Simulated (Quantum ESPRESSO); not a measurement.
# PIr2 (Fm-3m) in Quantum ESPRESSO: further runs, part 3 of 3

Quantum ESPRESSO 7.5. Earlier steps stand in the parts before.

### Step 4. Hubbard U by linear response, PBEsol+U

File pw.in:

```
&CONTROL
  calculation = 'scf'
  prefix = 'pwscf'
  outdir = './tmp'
  pseudo_dir = './pseudo'
  tprnfor = .true.
  tstress = .true.
  disk_io = 'low'
/
&SYSTEM
  ibrav = 0
  nat = 3
  ntyp = 2
  ecutwfc = 45
  ecutrho = 360
  nbnd = 28
  occupations = 'smearing'
  smearing = 'gaussian'
  degauss = 0.00999582
/
&ELECTRONS
  conv_thr = 6d-10
  electron_maxstep = 120
  mixing_beta = 0.3
/
ATOMIC_SPECIES
Ir   192.2170 ir_pbesol_v1.2.uspp.F.UPF
P     30.9738 p_pbesol_v1.5.uspp.F.UPF
CELL_PARAMETERS angstrom
   0.0000000000    2.7675000000    2.7675000000
   2.7675000000    0.0000000000    2.7675000000
   2.7675000000    2.7675000000    0.0000000000
ATOMIC_POSITIONS crystal
Ir     0.7500000000    0.7500000000    0.7500000000
Ir     0.2500000000    0.2500000000    0.2500000000
P      0.0000000000    0.0000000000    0.0000000000
K_POINTS automatic
6 6 6 0 0 0
HUBBARD {atomic}
U Ir-5d 0.0001
```

File scf2.in:

```
&CONTROL
  calculation = 'scf'
  prefix = 'pwscf'
  outdir = './tmp'
  pseudo_dir = './pseudo'
  tprnfor = .true.
  tstress = .true.
  disk_io = 'low'
/
&SYSTEM
  ibrav = 0
  nat = 3
  ntyp = 2
  ecutwfc = 45
  ecutrho = 360
  nbnd = 28
  occupations = 'smearing'
  smearing = 'gaussian'
  degauss = 0.00999582
/
&ELECTRONS
  conv_thr = 1d-13
  electron_maxstep = 120
  mixing_beta = 0.3
  startingpot = 'file'
  startingwfc = 'file'
/
ATOMIC_SPECIES
Ir   192.2170 ir_pbesol_v1.2.uspp.F.UPF
P     30.9738 p_pbesol_v1.5.uspp.F.UPF
CELL_PARAMETERS angstrom
   0.0000000000    2.7675000000    2.7675000000
   2.7675000000    0.0000000000    2.7675000000
   2.7675000000    2.7675000000    0.0000000000
ATOMIC_POSITIONS crystal
Ir     0.7500000000    0.7500000000    0.7500000000
Ir     0.2500000000    0.2500000000    0.2500000000
P      0.0000000000    0.0000000000    0.0000000000
K_POINTS automatic
6 6 6 0 0 0
HUBBARD {atomic}
U Ir-5d 0.0001
```

File hp.in:

```
&INPUTHP
  prefix = 'pwscf'
  outdir = './tmp'
  nq1 = 3
  nq2 = 3
  nq3 = 3
  conv_thr_chi = 1d-06
  niter_max = 80
  iverbosity = 1
  alpha_mix(1) = 0.15
/
```

Potentials or basis: GBRV 1.5 PBEsol.

Command:

```
> OMP_NUM_THREADS=1 pw.x -in pw.in > pw.out
> OMP_NUM_THREADS=1 pw.x -in scf2.in > scf2.out
> OMP_NUM_THREADS=1 hp.x -in hp.in > hp.out
```

pw.out:

```text
This program is part of the open-source Quantum ESPRESSO suite
     for quantum simulation of materials; please cite
[... 9 lines left out ...]
     --------------------
     sticks:   dense  smooth     PW     G-vecs:    dense   smooth      PW
     Sum        1369     673    211                33079    11575    1989

     Using Slab Decomposition

     bravais-lattice index     =            0
     lattice parameter (alat)  =       7.3961  a.u.
     unit-cell volume          =     286.0813 (a.u.)^3
     number of atoms/cell      =            3
     number of atomic types    =            2
     number of electrons       =        35.00
     number of Kohn-Sham states=           28
     kinetic-energy cutoff     =      45.0000  Ry
     charge density cutoff     =     360.0000  Ry
     scf convergence threshold =      6.0E-10
     mixing beta               =       0.3000
     number of iterations used =            8  plain     mixing
     Exchange-correlation= SLA  PW   PSX  PSC
                           (   1   4  10   8   0   0   0)
     Hubbard projectors: atomic
[... 405 lines left out ...]
    18.7176  19.2849  21.7385  21.7777  26.3356  27.2673  28.4873  28.5906
    31.3275  31.3282  31.8906  32.2948

     the Fermi energy is    20.1202 ev

!    total energy              =    -378.90006784 Ry
     estimated scf accuracy    <          4.1E-10 Ry
     smearing contrib. (-TS)   =      -0.00105156 Ry
     internal energy E=F+TS    =    -378.89901628 Ry

     The total energy is F=E-TS. E is the sum of the following terms:
     one-electron contribution =     -44.82489768 Ry
     hartree contribution      =      50.65702373 Ry
     xc contribution           =    -106.63632845 Ry
     ewald contribution        =    -278.09482116 Ry
     Hubbard energy            =       0.00000728 Ry

     convergence has been achieved in  10 iterations

     negative rho (up, down):  6.428E-01 0.000E+00

     Forces acting on atoms (cartesian axes, Ry/au):

     atom    1 type  1   force =     0.00000000   -0.00000000   -0.00000000
     atom    2 type  1   force =    -0.00000000    0.00000000    0.00000000
     atom    3 type  2   force =     0.00000000    0.00000000    0.00000000

     Total force =     0.000000     Total SCF correction =     0.000000

     Computing stress (Cartesian axis) and pressure

     negative rho (up, down):  6.428E-01 0.000E+00
          total   stress  (Ry/bohr**3)                   (kbar)     P=       -1.22
  -0.00000831  -0.00000000  -0.00000000           -1.22       -0.00       -0.00
  -0.00000000  -0.00000831  -0.00000000           -0.00       -1.22       -0.00
  -0.00000000  -0.00000000  -0.00000831           -0.00       -0.00       -1.22

=------------------------------------------------------------------------------=
   JOB DONE.
=------------------------------------------------------------------------------=
```

scf2.out:

```text
This program is part of the open-source Quantum ESPRESSO suite
     for quantum simulation of materials; please cite
[... 9 lines left out ...]
     --------------------
     sticks:   dense  smooth     PW     G-vecs:    dense   smooth      PW
     Sum        1369     673    211                33079    11575    1989
[... 406 lines left out ...]
  -0.00000761   0.00000000   0.00000000           -1.12        0.00        0.00
   0.00000000  -0.00000761   0.00000000            0.00       -1.12        0.00
   0.00000000   0.00000000  -0.00000761            0.00        0.00       -1.12

=------------------------------------------------------------------------------=
   JOB DONE.
=------------------------------------------------------------------------------=
```

Run time: 12 min. Hardware: 1 thread of Arm Neoverse V2, shared host; peak memory 0.19 GiB.

Results:

* Free energy: -5155.1980 eV
* Pressure: -0.1 GPa
* Band gap on the k mesh: none (metal or under the smearing width)
* Hubbard U from linear response: 6.20, 6.20 eV

Levels at points of the mesh, in eV from the Fermi level:
```
             k point  band 16  band 17  band 18  band 19  band 20  band 21
  (0.00, 0.00, 0.00)     0.27     1.47     1.47     4.29     4.29     4.29
 (0.00, 0.00, -0.50)    -2.77    -2.77    -2.64     3.65     4.29     4.29
(0.00, -0.50, -0.50)    -1.02    -1.02    -0.21     1.32     1.58     5.32
```

Eigenvalues of the final occupation matrices:
| site | spin | trace | eigenvalues |
| --- | --- | --- | --- |
| Ir 1 5d | each | 4.44 | 0.85 0.85 0.91 0.91 0.91 |
| Ir 2 5d | each | 4.44 | 0.85 0.85 0.91 0.91 0.91 |

Hubbard U from linear response:
```
site  manifold  U (eV)
   1     Ir-5d    6.20
   2     Ir-5d    6.20
```
On the first site the bare response is -0.336 and the screened one -0.109 eV⁻¹.

Caveat: the k mesh is coarse; U without spin polarisation on a metal has little footing; the U is typed as a test and isn't derived for this compound. The run has no spin-orbit coupling, so splittings on Ir are missing.

### Step 5. The runs side by side

```tsv
task	level	potentials or basis	U	cell	k mesh	cutoff (eV)	smearing	form of the LDA correlation	mixing beta	k mesh for the Wannier functions	start of the occupations	hubbard projectors	gap on the mesh (eV)	pressure (GPa)
phonons	LDA	JTH 2.0 LDA	-	relaxed	8 × 8 × 8	490	methfessel-paxton 0.2 eV	PW92	0.5	-	-	-	none	0.0
Wannier functions	PBEsol	GBRV 1.5 PBEsol	-	as given	6 × 6 × 6	612	fermi-dirac 0.05 eV	-	0.5	5 × 5 × 5	-	-	none	-0.1
Hubbard U by linear response	PBEsol+U	GBRV 1.5 PBEsol	Ir d U = 0.0001 eV	as given	6 × 6 × 6	612	gaussian 0.136 eV	-	0.3	-	default	atomic	none	-0.1
```

Alike in all rows: no spin polarisation.

Caveats: the cutoff is low for these files, which shifts pressure and relaxed volume (some runs); U without spin polarisation on a metal has little footing (some runs); the U is typed as a test and isn't derived for this compound (some runs).

Total energies depend on the potentials used, so only differences within one code and one set of settings carry meaning.
